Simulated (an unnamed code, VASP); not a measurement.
MgZnO2: VASP beside the unnamed code

```
Mg Zn O
1.0
     3.30570    0.00000    0.00000
    -1.65285    2.86282    0.00000
     0.00000    0.00000    5.20910
Mg Zn O
1 1 2
Direct
  0.33333 0.66667 0.49674
  0.66667 0.33333 0.00318
  0.33333 0.66667 0.88273
  0.66667 0.33333 0.38934
```

The cell comes from a database or a generator and needn't be the stable form of this composition.

Alike in both runs: task single point; functional PBE; k mesh 9 × 9 × 6; occupations gaussian, width 0.05 eV; no spin polarisation.

|  | VASP | unnamed code |
| --- | --- | --- |
| version | VASP 6.6.1 | unnamed code |
| potentials or method | VASP PAW PBE potentials, release 64 (Mg, Zn, O) | scalar-relativistic, plane waves, PAW |
| plane-wave cutoff (eV) | 520 | 420 |
| valence electrons in the cell | 26 | 34 |

VASP gave:

* gap on the k mesh at the Fermi level (eV): 1.71
* least direct gap on the mesh (eV): 1.71
* pressure (GPa): -0.4
* rms of the force components (eV/Å): 0.024

Task: What did the unnamed code give for the same quantities?

Result: gap on the k mesh at the Fermi level (eV): 1.72; least direct gap on the mesh (eV): 1.72; pressure (GPa): -0.7; rms of the force components (eV/Å): 0.011.

Atom by atom the forces differ by 0.025 eV/Å (rms over components). The two sets of potentials don't hold the same shells in valence.

Caveats: an odd mesh through Γ misses points on the zone boundary, where band edges often lie. As with any semilocal functional, this PBE gap is likely too small.
